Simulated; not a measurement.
Runs of the program on NaHF2. Symmetry: R-3m, No. 166, trigonal system. The conventional cell has a = 3.474 Å, b = 3.474 Å, c = 13.750 Å, α = 90.00°, β = 90.00°, γ = 120.00°. Around Na (site symmetry -3m) lie 6 F at 2.32 Å. F (site symmetry 3m) is surrounded by 1 H at 1.13 Å. Around H (site symmetry -3m) lie 2 F at 1.13 Å.

```tsv
screening (1/Å)	gap on the mesh (eV)	pressure (GPa)	largest force (eV/Å)
0.3	(a)	0.0	0.07
0.15	(b)	-0.1	0.08
0.2	9.13	-0.1	0.07
0.1	9.48	-0.1	0.08
```

Alike in all rows: task single point; level HSE06 form with a typed share of exact exchange; potentials or basis built-in PAW; no spin polarisation; cell as given; k mesh 5 × 5 × 5; cutoff (eV) 420; smearing fermi-dirac 0.05 eV; the mesh is coarse, so values aren't converged.

Question: Fill in the values left out.

Answer: (a) 8.83; (b) 9.30.

Caveats: all runs use coarse meshes; odd divisions of the mesh miss points on the zone boundary, where band edges often lie, so the gap on the mesh can be too wide; the PAW data sets come from PBE, with cores solved anew for the run's functional, which leaves a small shift of forces and pressure; the thresholds are loose for stress.

A k mesh can miss the band edges.

Time and hardware: 4 timed runs behind this (inputs of 4 atoms) took 13 to 14 s of wall time each, on 2 threads of Intel Xeon 6975P-C (Granite Rapids). Launch command: `dft run input.yaml --threads 2 --pin off --max-ram 5632MiB --backend cpu --events-out ev --progress --plain --runs-dir out`. The hosts were shared with other jobs. The program was a development build.
